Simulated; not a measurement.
## What strain does to Cd₂TeSe (P3m1)

Cd₂TeSe (P3m1) from a database of computed structures, relaxed with r2SCAN. The symmetry is P3m1 (No. 156, trigonal); conventional cell a = 4.487 Å, c = 7.339 Å, 32.00 Å³ an atom. Around Cd lie 1 Se at 2.66 Å and 3 Te at 2.80 Å; around Cd lie 3 Se at 2.71 Å and 1 Te at 2.84 Å; around Te lie 4 Cd at 2.80–2.84 Å; around Se lie 4 Cd at 2.66–2.71 Å.

The axes x, y and z are those of this cell:
```
CELL_PARAMETERS angstrom
4.48741 0.00000 0.00000
-2.24371 3.88621 0.00000
0.00000 0.00000 7.33920
ATOMIC_POSITIONS crystal
Cd 0.66667 0.33333 0.48355
Cd 0.00000 0.00000 0.01510
Te 0.00000 0.00000 0.62780
Se 0.66667 0.33333 0.12155
```

Unstrained: r2SCAN gives a direct gap of 0.665 eV at Γ. HSE06 gives a direct gap of 1.043 eV at Γ. Meshes: r2SCAN 6×6×4, HSE06 6×6×2. Strains are changes of length per length. After each strain the atoms were relaxed again with r2SCAN within the symmetry that the strain leaves, so tilts or polar shifts that break it weren't tested; points keep the names that they have in the unstrained zone. No spin polarisation and no zero-point or thermal motion.

Changes of the least gap in eV (an overlap counts as a negative gap):
```json
{"strain": "isotropic +1.78 % on every length", "volume change (%)": "+5.4", "space group": "P3m1", "r2SCAN": "-0.086", "HSE06": "-0.099", "energy rise, r2SCAN (meV/atom)": "12.0"}
```

Isotropic +1.78 % on every length. HSE06: the gap goes from 1.043 to 0.944 eV (-0.099 eV); with r2SCAN the top three valence levels at Γ, grouped 2+1 from the top over 343 meV, become 2+1 over 309 meV. Stress change with r2SCAN, compression positive: xx -2.08, yy -2.08, zz -2.14 GPa. For HSE06, dE_g/d ln V = -1.9 eV over this step.

No spin-orbit coupling is included; it can move band edges with weight on the heavy atoms by tenths of an eV.

The meshes of the hybrids are coarse, so their gaps aren't converged to the digits shown.

The splittings at Γ are without spin-orbit coupling, which regroups them where it is of like size or larger.

Wall time of the runs with 4 atoms in the input: r2SCAN single point (2 runs), 8.1 to 15 s each; HSE06 single point (2 runs), 82 s to 2.8 min each. They ran on 4 threads of Arm Neoverse N1 or Arm Neoverse V2. Launch command of the longest: `dft run input.yaml --threads 4 --pin off --max-ram 3686MiB --backend cpu --events-out ev --progress --plain --runs-dir out`. The times give a sense of scale, and aren't a controlled comparison. The hosts were shared, and the program was a development build.
